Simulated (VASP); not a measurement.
# Sr3MgTa2O9 (P-3m1) in VASP: electric field gradients with PBE

Aim: the electric field gradients of Sr3MgTa2O9 with PBE.

Program: VASP 6.6.1. These are calculated values, not measurements. Logs are shortened: lines on timing, memory, paths and dates and some standing lists are left out, and cuts for length are marked.

## 1. The cell of the first run

It takes space group P-3m1 (No. 164, trigonal). Conventional cell: a = 5.720 Å, b = 5.720 Å, c = 7.033 Å, α = 90.00°, β = 90.00°, γ = 120.00°. Sr (site symmetry -3m) has 12 O at 2.84 to 2.86 Å and 2 Mg at 3.52 Å and 6 Ta at 3.54 Å within 3.7 Å. Sr (site symmetry 3m) has 12 O at 2.83 to 2.93 Å and 5 Ta at 3.46 to 3.57 Å and 3 Mg at 3.52 Å within 3.7 Å. Mg (site symmetry -3m) has 6 O at 2.07 Å within 2.7 Å. Within 2.6 Å of Ta (site symmetry 3m) lie 6 O at 1.93 to 2.09 Å. Within 2.9 Å of O (site symmetry 2/m) lie 2 Ta at 2.09 Å and 8 O at 2.83 to 2.86 Å and 4 Sr at 2.83 to 2.86 Å. O (site symmetry m) has 1 Ta at 1.93 Å and 1 Mg at 2.07 Å within 2.6 Å.

## 2. Electric field gradients, PBE

INCAR reads:

```
PREC = Accurate ; ENCUT = 520
EDIFF = 1E-8 ; ISMEAR = -1
SIGMA = 0.02 ; LREAL = Auto
LASPH = True ; NELM = 100
ALGO = Fast ; ISIF = 2
LWAVE = False ; LCHARG = False
GGA = PE ; LEFG = True
NBANDS = 67
```

KPOINTS reads:

```
regular mesh
0
Gamma
  5 5 4
```

POSCAR reads:

```
Sr3MgTa2O9
1.0
    5.7202595876      0.0000000000      0.0000000000
   -2.8601297938      4.9538901191      0.0000000000
    0.0000000000      0.0000000000      7.0326580000
Sr Mg Ta O
3 1 2 9
Direct
    0.0000000000      0.0000000000      0.0000000000
    0.6666666667      0.3333333333      0.3262840000
    0.3333333333      0.6666666667      0.6737160000
    0.0000000000      0.0000000000      0.5000000000
    0.6666666667      0.3333333333      0.8189380000
    0.3333333333      0.6666666667      0.1810620000
    0.5000000000      0.0000000000      0.0000000000
    0.5000000000      0.5000000000      0.0000000000
    0.0000000000      0.5000000000      0.0000000000
    0.8314955000      0.6629910000      0.6729460000
    0.8314955000      0.1685045000      0.6729460000
    0.3370090000      0.1685045000      0.6729460000
    0.1685045000      0.3370090000      0.3270540000
    0.1685045000      0.8314955000      0.3270540000
    0.6629910000      0.8314955000      0.3270540000
```

Potentials or basis: VASP PAW PBE potentials, release 64 (Sr_sv, Mg, Ta_pv, O).

Launch:

```bash
cat potpaw_PBE.64/Sr_sv/POTCAR potpaw_PBE.64/Mg/POTCAR potpaw_PBE.64/Ta_pv/POTCAR potpaw_PBE.64/O/POTCAR > POTCAR
mpirun -np 1 vasp_std > vasp.out
```

OUTCAR:

```text
PREC = Accurate
   ENCUT = 520
   EDIFF = 1E-8
   ISMEAR = -1
   LREAL = Auto
   LASPH = True
   NELM = 100
   ISIF = 2
   GGA = PE

 ion  position               nearest neighbor table
   1  0.000  0.000  0.000-  10 2.84  13 2.84  11 2.84  14 2.84  12 2.84  15 2.84   8 2.86   9 2.86
                             9 2.86   8 2.86   7 2.86   7 2.86   4 3.52   4 3.52   6 3.54   5 3.54
   2  0.667  0.333  0.326-   7 2.83   9 2.83   8 2.83  15 2.86  13 2.86  14 2.86  14 2.86  15 2.86
                            13 2.86  11 2.93  10 2.93  12 2.93   6 3.46   6 3.46   6 3.46   5 3.46
   3  0.333  0.667  0.674-   7 2.83   9 2.83   8 2.83  12 2.86  10 2.86  11 2.86  11 2.86  12 2.86
                            10 2.86  14 2.93  13 2.93  15 2.93   5 3.46   5 3.46   5 3.46   6 3.46
   4  0.000  0.000  0.500-  10 2.07  13 2.07  11 2.07  14 2.07  12 2.07  15 2.07   1 3.52   1 3.52
                             3 3.52   2 3.52   3 3.52   2 3.52   2 3.52   3 3.52
   5  0.667  0.333  0.819-  11 1.93  10 1.93  12 1.93   7 2.09   9 2.09   8 2.09   3 3.46   3 3.46
                             3 3.46   2 3.46   1 3.54   1 3.54   1 3.54   2 3.57
   6  0.333  0.667  0.181-  14 1.93  13 1.93  15 1.93   7 2.09   9 2.09   8 2.09   2 3.46   2 3.46
                             2 3.46   3 3.46   1 3.54   1 3.54   1 3.54   3 3.57
   7  0.500  0.000  0.000-   5 2.09   6 2.09   2 2.83   3 2.83   1 2.86   1 2.86
   8  0.500  0.500  0.000-   5 2.09   6 2.09   2 2.83   3 2.83   1 2.86   1 2.86
   9  0.000  0.500  0.000-   5 2.09   6 2.09   2 2.83   3 2.83   1 2.86   1 2.86
  10  0.831  0.663  0.673-   5 1.93   4 2.07   1 2.84   3 2.86   3 2.86   2 2.93
  11  0.831  0.169  0.673-   5 1.93   4 2.07   1 2.84   3 2.86   3 2.86   2 2.93
  12  0.337  0.169  0.673-   5 1.93   4 2.07   1 2.84   3 2.86   3 2.86   2 2.93
  13  0.169  0.337  0.327-   6 1.93   4 2.07   1 2.84   2 2.86   2 2.86   3 2.93
  14  0.169  0.831  0.327-   6 1.93   4 2.07   1 2.84   2 2.86   2 2.86   3 2.93
  15  0.663  0.831  0.327-   6 1.93   4 2.07   1 2.84   2 2.86   2 2.86   3 2.93

  LATTYP: Found a hexagonal cell.
 ALAT       =     5.7202595876
 C/A-ratio  =     1.2294298698

  Lattice vectors:

 A1 = (   5.7202595876,   0.0000000000,   0.0000000000)
 A2 = (  -2.8601297938,   4.9538901191,   0.0000000000)
 A3 = (   0.0000000000,   0.0000000000,   7.0326580000)

Analysis of symmetry for initial positions (statically):
=====================================================================
 Subroutine PRICEL returns:
 Original cell was already a primitive cell.

 Routine SETGRP: Setting up the symmetry group for a
 hexagonal supercell.

 Subroutine GETGRP returns: Found 12 space group operations
 (whereof 12 operations were pure point group operations)
 out of a pool of 24 trial point group operations.

The static configuration has the point symmetry D_3d.

Analysis of symmetry for dynamics (positions and initial velocities):
=====================================================================
 Subroutine PRICEL returns:
 Original cell was already a primitive cell.

 Routine SETGRP: Setting up the symmetry group for a
 hexagonal supercell.

 Subroutine GETGRP returns: Found 12 space group operations
 (whereof 12 operations were pure point group operations)
 out of a pool of 24 trial point group operations.

The dynamic configuration has the point symmetry D_3d.

 Subroutine INISYM returns: Found 12 space group operations
 (whereof 12 operations are pure point group operations),
 and found     1 'primitive' translations

----------------------------------------------------------------------------------------

                                     Primitive cell

  volume of cell :     199.2882

  direct lattice vectors                    reciprocal lattice vectors
     5.720259588  0.000000000  0.000000000     0.174817241  0.100930781  0.000000000
    -2.860129794  4.953890119  0.000000000     0.000000000  0.201861563  0.000000000
     0.000000000  0.000000000  7.032658000     0.000000000  0.000000000  0.142193748

  length of vectors
     5.720259588  5.720259588  7.032658000     0.201861563  0.201861563  0.142193748

  position of ions in fractional coordinates (direct lattice)
     0.000000000  0.000000000  0.000000000
     0.666666667  0.333333333  0.326284000
     0.333333333  0.666666667  0.673716000
     0.000000000  0.000000000  0.500000000
[... 143 lines left out ...]

 val. band max:        2.4705019120   @ k =   0.0000   0.0000   0.5000
 cond. band min:       5.7575069795   @ k =   0.0000   0.0000   0.0000
 fundamental gap:      3.2870050676
 Fermi energy:         2.9148592779

 k-point     1 :       0.0000    0.0000    0.0000
  band No.  band energies     occupation
      1     -31.4365      2.00000
      2     -31.4269      2.00000
      3     -31.4269      2.00000
      4     -31.4067      2.00000
      5     -31.4039      2.00000
      6     -31.4039      2.00000
[... 1162 lines left out ...]
     65       9.9859      0.00000
     66      10.0755      0.00000
 [bands above 66 left out]

------------------------ aborting loop because EDIFF is reached ----------------------------------------

  FORCE on cell =-STRESS in cart. coord.  units (eV):
  Direction    XX          YY          ZZ          XY          YZ          ZX
  --------------------------------------------------------------------------------------
  -------------------------------------------------------------------------------------
  Total       -1.0372114     -1.0372114     -1.0515736      0.0000000      0.0000000     -0.0000000
  in kB       -8.3386595     -8.3386595     -8.4541250      0.0000000      0.0000000     -0.0000000
  external PRESSURE =      -8.3771480 kB  Pullay stress =       0.0000000 kB

 VOLUME and BASIS-vectors are now :
 -----------------------------------------------------------------------------
  energy-cutoff  :      520.00
  volume of cell :      199.29
      direct lattice vectors                 reciprocal lattice vectors
     5.720259588  0.000000000  0.000000000     0.174817241  0.100930781  0.000000000
    -2.860129794  4.953890119  0.000000000     0.000000000  0.201861563  0.000000000
     0.000000000  0.000000000  7.032658000     0.000000000  0.000000000  0.142193748

 POSITION                                       TOTAL-FORCE (eV/Angst)
 -----------------------------------------------------------------------------------
      0.00000      0.00000      0.00000        -0.000000      0.000000      0.000000
      2.86013      1.65130      2.29464        -0.000000      0.000000      0.206943
     -0.00000      3.30259      4.73801        -0.000000      0.000000     -0.206943
      0.00000      0.00000      3.51633        -0.000000      0.000000      0.000000
      2.86013      1.65130      5.75931        -0.000000      0.000000     -0.049630
     -0.00000      3.30259      1.27335        -0.000000      0.000000      0.049630
      2.86013      0.00000      0.00000        -0.000000      0.000000      0.000000
      1.43006      2.47695      0.00000        -0.000000      0.000000      0.000000
     -1.43006      2.47695      0.00000        -0.000000      0.000000      0.000000
      2.86013      3.28438      4.73260        -0.000000     -0.115895      0.049162
      4.27443      0.83475      4.73260        -0.100368      0.057948      0.049162
      1.44583      0.83475      4.73260         0.100368      0.057948      0.049162
     -0.00000      1.66951      2.30006        -0.000000      0.115895     -0.049162
     -1.41430      4.11914      2.30006         0.100368     -0.057948     -0.049162
      1.41430      4.11914      2.30006        -0.100368     -0.057948     -0.049162
 -----------------------------------------------------------------------------------
    total drift:                               -0.000000      0.000000      0.000000

  FREE ENERGIE OF THE ION-ELECTRON SYSTEM (eV)
  ---------------------------------------------------
  free  energy   TOTEN  =      -120.0181624645 eV

  energy  without entropy=     -120.0181624645  energy(sigma->0) =     -120.01816246

 Electric field gradients (V/A^2)
---------------------------------------------------------------------
 ion       V_xx      V_yy      V_zz      V_xy      V_xz      V_yz
---------------------------------------------------------------------
   1       5.511     5.510   -11.021    -0.000     0.000    -0.000
   2      -3.574    -3.574     7.148    -0.000    -0.000     0.000
   3      -3.574    -3.574     7.148    -0.000    -0.000     0.000
   4       0.519     0.519    -1.038     0.000     0.000    -0.000
   5     -18.931   -18.930    37.861     0.000    -0.000     0.000
   6     -18.931   -18.930    37.861     0.000    -0.000     0.000
   7      -8.886    13.572    -4.686    -0.000     0.000    -7.396
   8       7.958    -3.273    -4.685    -9.726    -6.405     3.698
   9       7.958    -3.272    -4.686     9.725     6.405     3.698
  10       5.445    -9.469     4.024     0.000     0.000     6.279
  11      -5.741     1.716     4.025     6.458     5.438    -3.140
  12      -5.741     1.717     4.024    -6.458    -5.438    -3.140
  13       5.445    -9.469     4.024     0.000     0.000     6.279
  14      -5.741     1.716     4.025     6.458     5.438    -3.140
  15      -5.741     1.717     4.024    -6.458    -5.438    -3.140
---------------------------------------------------------------------

 Electric field gradients after diagonalization (V/A^2)
 (convention: |V_zz| > |V_xx| > |V_yy|)
----------------------------------------------------------------------
 ion       V_xx      V_yy      V_zz     asymmetry (V_yy - V_xx)/ V_zz
----------------------------------------------------------------------
   1       5.511     5.510   -11.021       0.000
   2      -3.575    -3.574     7.148       0.000
   3      -3.575    -3.574     7.148       0.000
   4       0.519     0.519    -1.038       0.000
   5     -18.931   -18.930    37.861       0.000
   6     -18.931   -18.930    37.861       0.000
   7      -8.886    -7.306    16.192       0.098
   8      -8.888    -7.305    16.193       0.098
   9      -8.886    -7.306    16.192       0.098
  10       6.494     5.445   -11.939       0.088
  11       6.495     5.444   -11.939       0.088
  12       6.494     5.445   -11.939       0.088
  13       6.494     5.445   -11.939       0.088
  14       6.495     5.444   -11.939       0.088
  15       6.494     5.445   -11.939       0.088
----------------------------------------------------------------------

           NMR quadrupolar parameters

 Cq : quadrupolar parameter    Cq=e*Q*V_zz/h
 eta: asymmetry parameters     (V_yy - V_xx)/ V_zz
 Q  : nuclear electric quadrupole moment in mb (millibarn)
----------------------------------------------------------------------
 ion       Cq(MHz)       eta       Q (mb)
----------------------------------------------------------------------
   1      -0.027       0.000       1.000
   2       0.017       0.000       1.000
   3       0.017       0.000       1.000
   4      -0.003       0.000       1.000
   5       0.092       0.000       1.000
   6       0.092       0.000       1.000
   7       0.039       0.098       1.000
   8       0.039       0.098       1.000
   9       0.039       0.098       1.000
  10      -0.029       0.088       1.000
  11      -0.029       0.088       1.000
  12      -0.029       0.088       1.000
  13      -0.029       0.088       1.000
  14      -0.029       0.088       1.000
  15      -0.029       0.088       1.000
----------------------------------------------------------------------
```

Wall time 29 min (1 thread of AMD EPYC 7R43 (Zen 3), shared host); peak memory 0.42 GiB.

Results:

```yaml
Free_energy: -120.0182 eV
Pressure: -0.8 GPa
Largest_force: 0.207 eV/Å
Band_gap_on_the_k_mesh: 3.29 eV (least direct gap 3.53 eV)
Largest_electric_field_gradient_by_atom: Sr -11.0, +7.1 (each value once); Mg -1.0; Ta +37.9; O +16.2, -11.9 (each value once) V/Å²
```

Forces on the atoms (eV/Å):
```
Sr   0.000  0.000  0.000
Sr   0.000  0.000  0.207
Sr   0.000  0.000 -0.207
Mg   0.000  0.000  0.000
Ta   0.000  0.000 -0.050
Ta   0.000  0.000  0.050
O    0.000  0.000  0.000
O    0.000  0.000  0.000
O    0.000  0.000  0.000
O    0.000 -0.116  0.049
O   -0.100  0.058  0.049
O    0.100  0.058  0.049
O    0.000  0.116 -0.049
O    0.100 -0.058 -0.049
O   -0.100 -0.058 -0.049
```

Electric field gradients, principal values (V/Å²):
```tsv
atom	least	middle	greatest (by size)
1 Sr	5.510	5.511	-11.021
2 Sr	-3.574	-3.575	7.148
3 Sr	-3.574	-3.575	7.148
4 Mg	0.519	0.519	-1.038
5 Ta	-18.930	-18.931	37.861
6 Ta	-18.930	-18.931	37.861
7 O	-7.306	-8.886	16.192
8 O	-7.305	-8.888	16.193
9 O	-7.306	-8.886	16.192
10 O	5.445	6.494	-11.939
11 O	5.444	6.495	-11.939
12 O	5.445	6.494	-11.939
13 O	5.445	6.494	-11.939
14 O	5.444	6.495	-11.939
15 O	5.445	6.494	-11.939
```

Caveat: without QUAD_EFG the Cq values of the log hold for a quadrupole moment of 1 mb, not for the nuclei; spin-orbit coupling is left out, which moves the levels of the heavy elements.
